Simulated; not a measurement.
# Bi (P2/m): a series of runs

One crystal, Bi, is run at these levels: PBEsol; tasks: relaxation of cell and atoms.

Program: an electronic-structure code. These are calculated values, not measurements. Logs are shortened: lines on timing, memory, paths and dates and some standing lists are left out, and cuts for length are marked.

### 1 The structure

It takes space group P2/m (No. 10, monoclinic). The conventional cell has a = 3.238 Å, b = 3.222 Å, c = 6.444 Å, α = 90.00°, β = 90.72°, γ = 90.00°. Bi (site symmetry m) is surrounded by 6 Bi at 3.22 to 3.24 Å.

This isn't the form of Bi at room conditions, which is rhombohedral.

### 2 Relaxation of cell and atoms, PBEsol, target pressure 20 GPa, at which the enthalpy is minimised

input.yaml

```yaml
crystal:
  lattice:
    - [3.238376246, 0.0, 0.0]
    - [0.0, 3.22164332, 0.0]
    - [-0.0804548793, 0.0, 6.4438887882]
  atoms:
    - { symbol: Bi, position: [0.54424725, 0.0, 0.74957789] }
    - { symbol: Bi, position: [0.45575275, 0.0, 0.25042211] }
hamiltonian:
  xc: pbesol
  pseudopotentials: { kind: paw }
kpoints:
  mp_grid: { grid: [8, 8, 4] }
scf:
  occupations: { method: fermi_dirac, width: 0.05 }
output:
  forces: true
  stress: true
  eigenvalues: true
  write_density: true
  write_potential: true
  elf: true
  volumetric_format: npy
relax:
  f_tol: 0.01
  max_steps: 40
  cell: { stress_tol: 0.05, p_target: 20.0 }
```

Potentials or basis: built-in PAW.

The run is started by

```
$ dft run input.yaml --threads 2 --pin off --max-ram 5632MiB --backend cpu --events-out ev --progress --plain --runs-dir out
```

What it wrote:

```text
Warning: RAYON_NUM_THREADS=2 ignored (pool sized by the plan → 2); use --threads N
Engine: dft, aarch64-unknown-linux-gnu
Pseudopotentials: kind: paw
Pseudopotential: Bi, paw, valence charge 15, recommended cutoff 420 eV (normal), Bi.paw
Functional definition: PBEsol
  exchange = pbesol_x
  correlation = pbesol_c
Crystal: 2 atoms, lattice volume = 67.228 Å³
Basis set: ecut = 420 eV, 1307 PW (Γ), exchange–correlation on 48×48×90 points (8 copies of the dense FFT grid, shifted against one another)
Bands: 19, of which v1, the nominal top of the filled ones, is band 15 counted from 1 (14 counted from 0)
Symmetry: 4 space group operations
Space group: P2/m (ITA 10), of the structure as read, at distance tolerance 4.1e-5 Å
k-points: 90 of 256
Non-local potential: Bi, projectors of the file, l = 0: 2, l = 1: 2, l = 2: 2, l = 3: 2
PAW form: soft (Blöchl's): semilocal exchange-correlation on the pseudo side does not see the compensation charge
PAW frozen core: Bi, regenerated for the run's functional, and the local potential with it (the file was generated under x = pbe(κ = 0.804, μ = 0.2195149727645171), c = pbe(β = 0.06672455060314922))
PAW one-centre angular grid: Bi, 590 points (default); XC on 64 Gauss nodes
Initial density: superposition of atomic densities (neutral atoms: chi_scale 0, normalization atom), corrected by the library's trained network
Initial wavefunctions: pseudopotential atomic-orbital guess
Functional: x = pbesol(κ = 0.804, μ = 0.12345679012345678), c = pbesol(β = 0.046)
SCF iter   1: F=—  HF=-24483.933527 eV  |F-HF|=—  |Δ(HF+E_count)|=         —  Δρ=1.75e-3  dr2=2.46e-3  ethr=1.77e-3  ⟨swp⟩=6.1  Hψ=8167  notcnv=0
preconditioner: auto → Kerker (q_TF=auto, 2.385 Å⁻¹)  [metal: Δε(μ)=0.011 eV  Ē_g=20.466 eV  σ=0.050 eV  W_gap=0.06  n_scr=16 (ndim 8)  ℏωp=24.8 eV  f_vac=0.000  D(μ)=1.84/eV (n_scr^D=16)]
SCF iter   2: F=—  HF=-24483.932084 eV  |F-HF|=—  |Δ(HF+E_count)|=   1.44e-3  Δρ=1.13e-3  dr2=1.21e-3  ethr=8.21e-6  ⟨swp⟩=2.7  Hψ=3935  notcnv=0  defer=1
SCF iter   3: F=—  HF=-24483.931816 eV  |F-HF|=—  |Δ(HF+E_count)|=   2.68e-4  Δρ=4.67e-4  dr2=1.10e-4  ethr=4.03e-6  ⟨swp⟩=2.0  Hψ=3049  notcnv=0  defer=1
SCF iter   4: F=—  HF=-24483.931852 eV  |F-HF|=—  |Δ(HF+E_count)|=   3.63e-5  Δρ=4.84e-4  dr2=1.45e-4  ethr=3.65e-7  ⟨swp⟩=2.0  Hψ=3052  notcnv=0  defer=1
SCF iter   5: F=—  HF=-24483.931782 eV  |F-HF|=—  |Δ(HF+E_count)|=   6.99e-5  Δρ=8.95e-5  dr2=5.22e-6  ethr=3.65e-7  ⟨swp⟩=2.0  Hψ=3049  notcnv=0  defer=1
SCF iter   6: F=—  HF=-24483.931773 eV  |F-HF|=—  |Δ(HF+E_count)|=   9.90e-6  Δρ=1.73e-5  dr2=1.59e-7  ethr=1.74e-8  ⟨swp⟩=2.0  Hψ=3042  notcnv=0  defer=1
SCF iter   7: F=-24483.931773 eV  HF=-24483.931773 eV  |F-HF|=4.18e-10  |Δ(HF+E_count)|=   4.12e-8  Δρ=1.43e-6  dr2=1.75e-9  ethr=3.33e-10  ⟨swp⟩=11.1  Hψ=13815  notcnv=0
SCF 1 converged in 7 iterations: F = -24483.931773 eV  dr2 = 1.75e-9
relax step   1: F+E_penalty+E_count = -24483.93177251 eV  Δ(F+E_penalty+E_count) = +0.000e0 eV  max|allowed force component| = 1.230e-2 eV/Å  Δτ_max = 0.0000 Å  P = -0.454 GPa  Ω = 67.228 Å³  (7 SCF iters, dr2 threshold 1.00e-7 eV, accepted)
Crystal: 2 atoms, lattice volume = 58.054 Å³
Basis set: ecut = 420 eV, 1165 PW (Γ), exchange–correlation on 48×48×90 points (8 copies of the dense FFT grid, shifted against one another)
Initial density: handed on by an earlier stage of this run
Initial wavefunctions: those handed on with the density
iter 1 solved again at ethr=1.67e-5 eV; its pass at ethr=3.10e-3 eV (dr2=5.02e-3 eV) is discarded
SCF iter   1: F=—  HF=-24483.694143 eV  |F-HF|=—  |Δ(HF+E_count)|=         —  Δρ=2.76e-3  dr2=4.79e-3  ethr=1.67e-5  ⟨swp⟩=3.2  Hψ=12309  notcnv=0
preconditioner: auto → Kerker (q_TF=auto, 2.444 Å⁻¹)  [metal: Δε(μ)=0.015 eV  Ē_g=21.109 eV  σ=0.050 eV  W_gap=0.07  n_scr=16 (ndim 8)  ℏωp=26.7 eV  f_vac=0.000  D(μ)=1.79/eV (n_scr^D=16)]
SCF iter   2: F=—  HF=-24483.693453 eV  |F-HF|=—  |Δ(HF+E_count)|=   6.90e-4  Δρ=1.85e-3  dr2=2.36e-3  ethr=1.60e-5  ⟨swp⟩=1.0  Hψ=1710  notcnv=0
SCF iter   3: F=—  HF=-24483.693041 eV  |F-HF|=—  |Δ(HF+E_count)|=   4.12e-4  Δρ=3.66e-4  dr2=1.25e-4  ethr=7.88e-6  ⟨swp⟩=1.0  Hψ=1710  notcnv=0
SCF iter   4: F=—  HF=-24483.693025 eV  |F-HF|=—  |Δ(HF+E_count)|=   1.55e-5  Δρ=1.08e-4  dr2=4.74e-6  ethr=4.18e-7  ⟨swp⟩=2.4  Hψ=3002  notcnv=0
SCF iter   5: F=—  HF=-24483.693026 eV  |F-HF|=—  |Δ(HF+E_count)|=   7.35e-7  Δρ=3.77e-5  dr2=5.82e-7  ethr=1.58e-8  ⟨swp⟩=2.4  Hψ=2630  notcnv=0
SCF iter   6: F=-24483.693026 eV  HF=-24483.693026 eV  |F-HF|=7.32e-9  |Δ(HF+E_count)|=   2.72e-7  Δρ=5.40e-6  dr2=1.21e-8  ethr=6.67e-10  ⟨swp⟩=10.9  Hψ=13236  notcnv=0
SCF 2 converged in 6 iterations: F = -24483.693026 eV  dr2 = 1.21e-8
  Residual-converged pass: ⟨swp⟩=1.0  Hψ=2070  notcnv=0  max |occ|·‖R‖ = 7.1e-9 eV (tolerance 1.0e-8 eV)  dr2=1.21e-8  dr2_onsite=1.30e-9  max |Δocc| = 7.8e-10
relax step   2: F+E_penalty+E_count = -24483.69302629 eV  Δ(F+E_penalty+E_count) = +2.387e-1 eV  max|allowed force component| = 6.004e-2 eV/Å  Δτ_max = 0.0043 Å  P = +10.295 GPa  Ω = 58.054 Å³  energy of the carried Pulay correction = +1.612e-3 eV  (6 SCF iters, dr2 threshold 2.00e-7 eV, accepted)
[... 108 lines left out ...]
Crystal: 2 atoms, lattice volume = 51.541 Å³
iter 1 solved again at ethr=5.58e-10 eV; its pass at ethr=3.10e-3 eV (dr2=1.68e-7 eV) is discarded
SCF iter   1: F=—  HF=-24483.299029 eV  |F-HF|=—  |Δ(HF+E_count)|=         —  Δρ=1.73e-5  dr2=1.35e-7  ethr=5.58e-10  ⟨swp⟩=3.2  Hψ=10961  notcnv=0
preconditioner: auto → Kerker (q_TF=auto, 2.493 Å⁻¹)  [metal: Δε(μ)=0.019 eV  Ē_g=21.525 eV  σ=0.050 eV  W_gap=0.10  n_scr=16 (ndim 8)  ℏωp=28.3 eV  f_vac=0.000  D(μ)=0.77/eV (n_scr^D=2)]
SCF iter   2: F=—  HF=-24483.299033 eV  |F-HF|=—  |Δ(HF+E_count)|=   3.84e-6  Δρ=1.10e-5  dr2=5.95e-8  ethr=4.51e-10  ⟨swp⟩=1.1  Hψ=1717  notcnv=0
SCF iter   3: F=-24483.299033 eV  HF=-24483.299033 eV  |F-HF|=6.44e-10  |Δ(HF+E_count)|=   1.27e-8  Δρ=1.39e-6  dr2=1.61e-9  ethr=4.20e-11  ⟨swp⟩=6.7  Hψ=11613  notcnv=0
SCF 13 converged in 3 iterations: F = -24483.299033 eV  dr2 = 1.61e-9
relax step  13: F+E_penalty+E_count = -24483.29903252 eV  Δ(F+E_penalty+E_count) = -2.022e-3 eV  max|allowed force component| = 1.782e-4 eV/Å  Δτ_max = 0.0005 Å  P = +19.994 GPa  Ω = 51.541 Å³  energy of the carried Pulay correction = +2.909e-3 eV  (3 SCF iters, dr2 threshold 1.26e-8 eV, accepted)
Basis set: ecut = 420 eV, 1017 PW (Γ), exchange–correlation on 48×40×80 points (8 copies of the dense FFT grid, shifted against one another)
Initial wavefunctions: pseudopotential atomic-orbital guess (no wavefunctions were taken with the density)
iter 1 solved again at ethr=1.47e-7 eV; its pass at ethr=3.10e-3 eV (dr2=4.40e-5 eV) is discarded
SCF iter   1: F=—  HF=-24483.296794 eV  |F-HF|=—  |Δ(HF+E_count)|=         —  Δρ=2.42e-4  dr2=6.22e-6  ethr=1.47e-7  ⟨swp⟩=3.6  Hψ=13139  notcnv=0
SCF iter   2: F=—  HF=-24483.296795 eV  |F-HF|=—  |Δ(HF+E_count)|=   1.63e-6  Δρ=1.25e-4  dr2=1.49e-6  ethr=2.07e-8  ⟨swp⟩=2.1  Hψ=3019  notcnv=0
SCF iter   3: F=—  HF=-24483.296803 eV  |F-HF|=—  |Δ(HF+E_count)|=   7.44e-6  Δρ=1.43e-5  dr2=2.49e-8  ethr=4.98e-9  ⟨swp⟩=3.0  Hψ=3223  notcnv=0
SCF iter   4: F=—  HF=-24483.296803 eV  |F-HF|=—  |Δ(HF+E_count)|=   1.15e-8  Δρ=9.16e-7  dr2=3.45e-10  ethr=8.29e-11  ⟨swp⟩=2.0  Hψ=2162  notcnv=0
SCF iter   5: F=-24483.296803 eV  HF=-24483.296803 eV  |F-HF|=1.46e-11  |Δ(HF+E_count)|=  2.62e-10  Δρ=1.77e-7  dr2=1.22e-11  ethr=1.00e-12  ⟨swp⟩=7.6  Hψ=9867  notcnv=0
SCF 14 converged in 5 iterations: F = -24483.296803 eV  dr2 = 1.22e-11
relax step  14: F+E_penalty+E_count = -24483.29680277 eV  Δ(F+E_penalty+E_count) = +2.230e-3 eV  max|allowed force component| = 1.760e-4 eV/Å  Δτ_max = 0.0000 Å  P = +19.980 GPa  Ω = 51.541 Å³  stress off target by 3.33e-2 GPa  SCF on the basis re-selected at this cell (its energy is not comparable with the rows above)  (5 SCF iters)
basis re-selected at this cell: Δ(F+E_penalty+E_count) = +2.230e-3 eV, ΔP = -0.014 GPa vs the last step (what re-selecting the basis moved, of the pressure what is left beyond the Pulay correction that the steps carried, after the strain that the cell walked since its last selection, with what the two solves' SCF thresholds leave and, on support functions, any second-order correction that the steps lacked; it is no measure of the basis error at this ecutwfc). The dense FFT grid was sized anew with the basis: this SCF ran on 24×20×40 points, the steps before it on 24×24×45, so part of this shift can come from that change (see relax.cell in the input reference). This SCF's stress stands 3.33e-2 GPa from its target on what of the cell is left free (relax.cell.stress_tol is 5.00e-2 GPa) and its largest allowed force component is 1.76e-4 eV/Å (relax.f_tol is 1.00e-2 eV/Å): within both
SCF converged after 5 iterations
Free energy (F): -24483.296803 eV
Harris-Foulkes:  -24483.296803 eV  (|F-HF|=1.46e-11)
Internal energy: -24483.290496 eV  (E = F + TS)
E sigma→0 (E₀):  -24483.293649 eV
Entropy (-TS):   -0.006307 eV (-3.153 meV/atom)
Fermi energy:    15.052291 eV
--- Per-component energies (eV) ---
  E_band       = -77.035593
  E_kinetic    = 614.114709
  E_local      = -2573.199013  (includes V_loc(G=0)·N_el)
  E_nonlocal   = 1123.943789
  E_hartree    = 812.896351
  E_xc         = -305.159674
  E_vxc        = -294.371093  (∫ρ·V_xc dr)
  E_paw        = -21018.587161  (= ΣΔE_a)
  E_vpaw       = -573.315758  (= ΣTr[D̂ρ^β])
  E_aug_tail   = -0.000928  (compensation charges beyond the density's cutoff)
  E_ewald      = -3137.478074
  E_core_change = 0.179504  (= ΣΔE_core)
  E_smearing   = -0.006307  (= −TS)
  E_closure    = 0.000000  (closes the sum)
  Σ components = -24483.296803   (vs F -24483.296803, Δ=0.00e0)
--- Forces (eV/Å), atoms counted from 1 ---
  atom   1  Bi     0.00017604     0.00000000    -0.00004418
  atom   2  Bi    -0.00017604    -0.00000000     0.00004418
  max |Σ_I F_I| component: 0.00e0 eV/Å
--- Stress (GPa, compression-positive) ---
       19.993563       0.000000      -0.000894
        0.000000      19.980276       0.000000
       -0.000894       0.000000      19.966713
  P = ⅓ Tr σ = 19.9802 GPa (199.802 kbar)
--- Band table (eV; the first three rows and the last of 90) ---
  k-point 0: bands = ["-8.6207", "-8.5154", "-8.2703", "-8.2419", "-8.2319", "-8.0785", "-7.9639", "-7.9231", "-7.9176", "-7.8668", "-0.3343", "3.6520", "8.3043", "16.3191", "18.5446", "20.3785", "20.6382", "20.9416", "22.4737"]
  k-point 1: bands = ["-8.5923", "-8.5151", "-8.2537", "-8.2437", "-8.2131", "-8.0553", "-7.9580", "-7.9415", "-7.9291", "-7.9279", "0.0007", "2.5333", "10.1300", "16.7420", "17.8546", "18.9363", "19.4658", "21.1499", "21.5562"]
  k-point 2: bands = ["-8.5386", "-8.5386", "-8.2613", "-8.2613", "-8.0725", "-8.0725", "-7.9988", "-7.9988", "-7.9436", "-7.9436", "0.9974", "0.9975", "13.7263", "13.7264", "17.9104", "17.9105", "20.0397", "20.0398", "21.7939"]
  k-point 89: bands = ["-8.3538", "-8.3537", "-8.3386", "-8.3386", "-8.1608", "-8.1608", "-7.8608", "-7.8608", "-7.7295", "-7.7295", "6.4822", "6.4825", "10.7473", "10.7473", "11.2807", "11.2809", "17.2373", "17.2375", "19.3703"]
--- Relaxed structure (13 steps of the walk, 13 accepted, 1 SCFs on fresh bases) ---
  F+E_penalty+E_count = -24483.29680277 eV   max|allowed force component| = 1.760e-4 eV/Å   (the final SCF, on the basis selected at the relaxed cell)
  cell:  # Å, volume = 51.5413 Å³
    - [3.1858653737373057, -4.7681896629270145e-18, 0.021474017189189905]
    - [-4.743552079544817e-18, 2.9822079940042694, 1.1309051865635344e-16]
    - [-0.036420176825571186, 2.2632063661579143e-16, 5.424631253470866]
  atoms:
    - { symbol: Bi, position: [0.7499742456189374, -1.8771833790599094e-19, 0.7500005546188009] }
    - { symbol: Bi, position: [0.25002575438106267, 1.8771833790596937e-19, 0.2499994453811996] }
```

Run time: 54 s. Hardware: 2 threads of Arm Neoverse V1, shared host; peak memory 0.4 GiB.

What came out:

```
Free energy                                            : -24483.2968 eV
Relaxed volume                                         : 25.77 Å³/atom
Relaxed cell                                           : a = 3.186 Å, b = 2.982 Å, c = 5.425 Å, α = 90.00°, β = 90.00°, γ = 90.00°
Space group after relaxing (to 0.05 Å)                 : Cmmm (No. 65)
Energy change on relaxing (the enthalpy is what falls) : +317.5 meV/atom
Ionic steps                                            : 14
Pressure after relaxing                                : 20.0 GPa
Band gap on the k mesh                                 : none (metal or under the smearing width)
```

The path:
| step | energy change (eV) | largest force (eV/Å) | volume (Å³) |
| --- | --- | --- | --- |
| 1 | 0.0000 | 0.0128 | 67.23 |
| 2 | 0.2387 | 0.0625 | 58.05 |
| 3 | 0.8590 | 0.1842 | 51.73 |
| 4 | 0.6850 | 0.1781 | 52.41 |
| 5 | 0.6114 | 0.0826 | 52.32 |
| 6 | 0.6235 | 0.2109 | 51.84 |
| 7 | 0.6231 | 0.0469 | 51.69 |
| 8 | 0.6281 | 0.0744 | 51.63 |
| 9 | 0.6558 | 0.0400 | 51.38 |
| 10 | 0.6078 | 0.0029 | 51.75 |
| 11 | 0.6356 | 0.0027 | 51.52 |
| 12 | 0.6348 | 0.0012 | 51.53 |
| 13 | 0.6327 | 0.0002 | 51.54 |
| 14 | 0.6350 | 0.0002 | 51.54 |

Final structure:
```
Bi
1.0
     3.18587    0.00000    0.02147
     0.00000    2.98221    0.00000
    -0.03642    0.00000    5.42463
Bi
2
Direct
  0.74997 0.00000 0.75000
  0.25003 0.00000 0.25000
```

Caveat: the volume moved by over 15 %; the plane-wave basis is chosen anew once the cell has moved, so the energies of steps on either side of that aren't comparable; spin-orbit coupling is left out, which moves the levels of the heavy elements; the PAW data sets come from PBE, with cores solved anew for the run's functional, which leaves a small shift of forces and pressure.

[end of part 1 of 2]
